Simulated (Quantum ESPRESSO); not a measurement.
## ZrSiS under changes of volume

One of the cells (16.862 Å³/atom); the others are scaled copies at fixed shape and fractional positions:

```xyz
6
Lattice="3.5440 0.0000 0.0000 0.0000 3.5440 0.0000 0.0000 0.0000 8.0550" Properties=species:S:1:pos:R:3 pbc="T T T"
Zr    1.7720    0.0000    5.8600
Zr    0.0000    1.7720    2.1950
S     1.7720    0.0000    3.0448
S     0.0000    1.7720    5.0102
Si    1.7720    1.7720    0.0000
Si    0.0000    0.0000    0.0000
```

```yaml
Program: Quantum ESPRESSO 7.5
Functional: LDA
Potentials_or_basis: GBRV 1.5 LDA
Cutoff: 612 eV
Density_cutoff: 4898 eV
k_mesh: 8 × 8 × 4
Occupations: fermi-dirac, width 0.05 eV
Spin: no spin polarisation
```

```csv
volume (Å³/atom),energy over the lowest point (meV/atom),pressure (GPa)
15.850,5.00,4.1
16.187,0.00,0.7
16.524,1.77,-2.3
16.862,9.57,-5.1
17.199,?,?
17.536,40.92,-9.7
17.873,63.38,-11.6
```

Q: What does the run at 17.199 Å³/atom give?

A: Energy over the lowest point 22.82 meV/atom; pressure -7.5 GPa.

Worked out: A Birch-Murnaghan fit of order 3 (a polynomial in V^(-2/3)) to the other rows has its minimum at 16.26 Å³/atom with B0 = V·E''(V) = 151 GPa and B' = 4.3 at fixed shape and positions, which overstates the stiffness. It gives 22.82 meV/atom at 17.199 Å³/atom, against the run's 22.82, and -dE/dV = -7.5 GPa, against -7.5.

Energies are extrapolated to zero smearing.

Timing: 7 timed runs behind this (LDA single point; inputs of 6 atoms) needed 61 to 76 s of wall time each (median 67 s), on 2 MPI ranks of Intel Xeon Platinum 8259CL (Skylake/Cascade Lake). Launch command: `OMP_NUM_THREADS=1 mpirun -n 2 pw.x -nk 2 -in pw.in > pw.out`. The hosts were shared with other jobs.
